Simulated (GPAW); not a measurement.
FePt (Tetraferroplatinum):

```
Pt Fe
1.0
     2.72350    0.00000    0.00000
     0.00000    2.72350    0.00000
     0.00000    0.00000    3.72000
Pt Fe
1 1
Cartesian
  1.3618 1.3618 1.8600
  0.0000 0.0000 0.0000
```

```yaml
Program: GPAW 26.7.0
Task: relaxation of cell and atoms
Functional: PBEsol
Dispersion: D3
Potentials_or_basis: PAW data sets generated in the run's folder for this functional
Cutoff: 600 eV
Basis: pw
k_mesh: 7 × 7 × 5
Occupations: fermi-dirac, width 0.05 eV
Spin: collinear spin, ferromagnetic start
Starting_moments: "[0.0, 3.0] μB"
```

At the start: pressure -10.1 GPa; volume 13.80 Å³/atom.

Question: How do energy, volume and symmetry change on relaxing?

Answer: Over 8 steps the energy falls by 27.0 meV/atom and the volume is 13.12 Å³/atom (-4.9 %); space group P4/mmm (No. 123, to 0.05 Å); moment 3.05 μB per cell.

The path:
```tsv
step	energy change (eV)	largest force (eV/Å)	pressure (GPa)	volume (Å³)
1	0.0000	0.0000	-10.09	27.59
2	-0.0272	0.0000	-6.61	27.08
3	-0.0471	0.0000	0.91	26.16
4	-0.0482	0.0000	0.30	26.22
5	-0.0521	0.0000	-0.87	26.33
6	-0.0538	0.0000	-0.63	26.30
7	-0.0540	0.0000	-0.16	26.25
8	-0.0540	0.0000	0.00	26.24
```

Final structure:
```cif
data_structure
_symmetry_space_group_name_H-M 'P 1'
_symmetry_Int_Tables_number 1
_cell_length_a 2.6511
_cell_length_b 2.6511
_cell_length_c 3.7329
_cell_angle_alpha 90.000
_cell_angle_beta 90.000
_cell_angle_gamma 90.000
_cell_volume 26.24
loop_
_atom_site_label
_atom_site_type_symbol
_atom_site_fract_x
_atom_site_fract_y
_atom_site_fract_z
_atom_site_occupancy
Pt1 Pt 0.50000 0.50000 0.50000 1
Fe1 Fe 0.00000 0.00000 0.00000 1
```

Caveat: each step starts from the last one's moments, so a moment once lost doesn't come back; the real-space grid changes only in steps as the cell moves; pairwise dispersion overbinds metals, which lowers pressure and volume.

Timing: a run of the PBEsol+D3 cell relaxation behind this (2 atoms in its input) took 2.5 min of wall time on one thread of Arm Neoverse V2. The host was shared with other jobs.
